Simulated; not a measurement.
Crystal: NbGa3.

```
Nb Ga
1.0
    -1.89650    1.89650    4.35245
     1.89650   -1.89650    4.35245
     1.89650    1.89650   -4.35245
Nb Ga
1 3
Cartesian
  0.0000 0.0000 0.0000
  1.8965 0.0000 2.1762
  0.0000 1.8965 2.1762
  0.0000 0.0000 4.3525
```

- Program: an electronic-structure code
- Task: single point
- Functional: PBE
- Potentials or basis: built-in PAW
- Cutoff: 420 eV (not typed: the program's choice for these potentials)
- k mesh: 10 × 10 × 10
- Occupations: fermi-dirac, width 0.05 eV
- Spin: no spin polarisation

On this cell: pressure 3.6 GPa; largest force under 0.003 eV/Å; band gap on the k mesh none (metal or under the smearing width).

The same run follows on a disturbed copy (atoms moved at random, drawn with an rms of 0.05 Å):

```xyz
4
Lattice="-1.8965 1.8965 4.3525 1.8965 -1.8965 4.3525 1.8965 1.8965 -4.3525" Properties=species:S:1:pos:R:3 pbc="T T T"
Nb   -0.0129    0.0259    0.0146
Ga    1.8871   -0.0049    2.1952
Ga    0.0071    1.9335    2.1725
Ga    0.0140   -0.0162    4.3154
```

Question: What changes?

Answer: The energy (extrapolated to zero smearing) moves by +5.1 meV/atom; pressure 3.8 GPa; largest force 0.479 eV/Å; band gap on the k mesh none (metal or under the smearing width).

Forces in eV/Å, atoms in the order of the input:
```
Nb   0.249 -0.367  0.047
Ga   0.086  0.215 -0.164
Ga  -0.092 -0.235 -0.027
Ga  -0.243  0.387  0.144
```

Stress tensor (GPa, compression positive):
```
 3.77 -0.07 -0.08
-0.07  3.67  0.18
-0.08  0.18  3.85
```

Of two timed runs behind this (PBE single point; inputs of 4 atoms), the shorter took 5.8 s of wall time and the longer 49 s, on 2 threads of Arm Neoverse V1. Launch command: `dft run input.yaml --threads 2 --pin off --max-ram 5120MiB --backend cpu --events-out ev --progress --plain --runs-dir out`. The hosts were shared with other jobs. The program was a development build.
